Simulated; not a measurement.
The system is SnS.

```
Sn S
1.0
     0.00000    2.90000    2.90000
     2.90000    0.00000    2.90000
     2.90000    2.90000    0.00000
Sn S
1 1
Cartesian
  2.9000 2.9000 2.9000
  0.0000 0.0000 0.0000
```

Measurements of this composition are mostly on another form, of space group No. 62.

Base run:

* Program: an electronic-structure code
* Functional: r2SCAN
* Potentials or basis: built-in PAW
* Cutoff: 500 eV (not typed: the program's choice for these potentials)
* k mesh: 8 × 8 × 8
* Occupations: fermi-dirac, width 0.05 eV
* Spin: no spin polarisation

Its results: pressure 0.2 GPa.

Q: The run is repeated on the same cell with these changes: functional from r2SCAN to PBE0; cutoff from 500 eV (not typed: the program's choice for these potentials) to 420 eV (not typed: the program's choice for these potentials); k mesh from 8 × 8 × 8 to 4 × 4 × 4. What comes out?

A: Pressure -1.6 GPa.

Several settings changed at once, so the effect can't be laid on one alone.

Caveats: some runs use coarse meshes; the PAW data sets come from PBE, with cores solved anew for the run's functional, which leaves a small shift of forces and pressure; the thresholds are loose for stress (some runs).

Wall times with 2 atoms in the input: r2SCAN band structure, 4.8 s; PBE0 band structure, 71 s. They ran on 2 threads of Arm Neoverse V2. Each time covers all that its run computed. The hosts were shared, so the times are rough. The program was a development build.
